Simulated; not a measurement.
# MgSe under changes of volume

One of the cells (26.301 Å³/atom); the others are scaled copies at fixed shape and fractional positions:

```
Se Mg
1.0
     4.22147    0.00000    0.00000
    -2.11073    3.65590    0.00000
     0.00000    0.00000    6.81672
Se Mg
2 2
Direct
  0.33333 0.66667 0.37669
  0.66667 0.33333 0.87669
  0.33333 0.66667 0.99831
  0.66667 0.33333 0.49831
```

The cell comes from a database or a generator and needn't be the stable form of this composition.

- Program: an electronic-structure code
- Functional: LDA
- Potentials or basis: built-in PAW
- Cutoff: 420 eV (not typed: the program's choice for these potentials)
- k mesh: 7 × 7 × 4
- Occupations: fermi-dirac, width 0.05 eV
- Spin: no spin polarisation

```csv
volume (Å³/atom),energy over the lowest point (meV/atom),pressure (GPa),gap on the mesh (eV),largest force (eV/Å)
24.723,2.19,1.2,2.67,0.015
25.249,0.00,0.1,2.57,0.012
25.775,1.33,-0.9,2.48,0.010
26.301,5.81,-1.8,2.39,0.008
26.827,13.13,-2.6,2.31,0.006
27.353,23.01,-3.4,2.23,0.004
27.879,?,?,?,?
```

**Question.** What does the run at 27.879 Å³/atom give?

**Answer.** Energy over the lowest point 35.18 meV/atom; pressure -4.0 GPa; gap on the mesh 2.15 eV; largest force 0.003 eV/Å.

Worked out: A Birch-Murnaghan fit of order 3 (a polynomial in V^(-2/3)) to the other rows has its minimum at 25.31 Å³/atom with B0 = V·E''(V) = 51 GPa and B' = 4.1 at fixed shape and positions, which overstates the stiffness. It gives 35.19 meV/atom at 27.879 Å³/atom, against the run's 35.18, and -dE/dV = -4.0 GPa, against -4.0. A straight line through the other rows of the gap, of slope -4.34 eV per unit of ln V (its deformation potential), extrapolates to 2.14 eV, against the run's 2.15.

Energies are extrapolated to zero smearing.

Caveats: odd divisions of the mesh miss points on the zone boundary, where band edges often lie, so the gap on the mesh can be too wide; the PAW data sets come from PBE, with cores solved anew for the run's functional, which leaves a small shift of forces and pressure.

Spin-orbit coupling on Se is left out.

Run times: 7 timed runs behind this (LDA single point; inputs of 4 atoms) needed 3.8 to 5.9 s of wall time each (median 4.3 s), on one thread of Intel Xeon at 2.3 GHz. Launch command: `dft run input.yaml --threads 1 --pin off --max-ram 3584MiB --backend cpu --events-out ev --progress --plain --runs-dir out`. The hosts were shared with other jobs. The program was a development build.
